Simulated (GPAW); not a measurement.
Crystal: AlCu3.

```
Cu Al
1.0
     0.00000    2.88801    2.88801
     2.88801    0.00000    2.88801
     2.88801    2.88801    0.00000
Cu Al
3 1
Direct
  0.75000 0.75000 0.75000
  0.25000 0.25000 0.25000
  0.50000 0.50000 0.50000
  0.00000 0.00000 0.00000
```

The cell comes from a database or a generator and needn't be the stable form of this composition.

| Property | Result |
| --- | --- |
| Program | GPAW 26.7.0 |
| Task | single point |
| Functional | PBE |
| Potentials or basis | GPAW PAW data sets (gpaw-data 1.2.1) |
| Cutoff | 600 eV |
| Basis | pw |
| k mesh | 8 × 8 × 8 |
| Occupations | fermi-dirac, width 0.05 eV |
| Spin | no spin polarisation |

On this cell: pressure 7.0 GPa; largest force zero by symmetry; band gap on the k mesh none (metal or under the smearing width).

The same run follows on a disturbed copy (atoms moved at random, drawn with an rms of 0.05 Å):

```
Cu Al
1.0
     0.00000    2.88801    2.88801
     2.88801    0.00000    2.88801
     2.88801    2.88801    0.00000
Cu Al
3 1
Direct
  0.75721 0.75143 0.74816
  0.25563 0.25694 0.25137
  0.48943 0.49828 0.51088
  0.99419 0.98404 0.00658
```

What changes?

The energy (extrapolated to zero smearing) moves by +13.6 meV/atom; pressure 7.6 GPa; largest force 0.735 eV/Å; band gap on the k mesh none (metal or under the smearing width).

Forces on the atoms (eV/Å):
```
Cu  -0.001 -0.142 -0.502
Cu  -0.177 -0.064 -0.562
Cu  -0.127  0.129  0.400
Al   0.305  0.077  0.664
```

Stress tensor (GPa, compression positive):
```
7.74 0.03 0.18
0.03 7.72 0.21
0.18 0.21 7.25
```

Caveats: with these Cu and Au data sets, volumes or pressures lay over 1.5 % or 2 GPa off other programs in two to four cells of ten.

Run times: of two timed runs behind this (PBE single point; inputs of 4 atoms), the shorter took 44 s of wall time and the longer 6.8 min, on one thread of Arm Neoverse V1. The hosts were shared, so the times are rough.
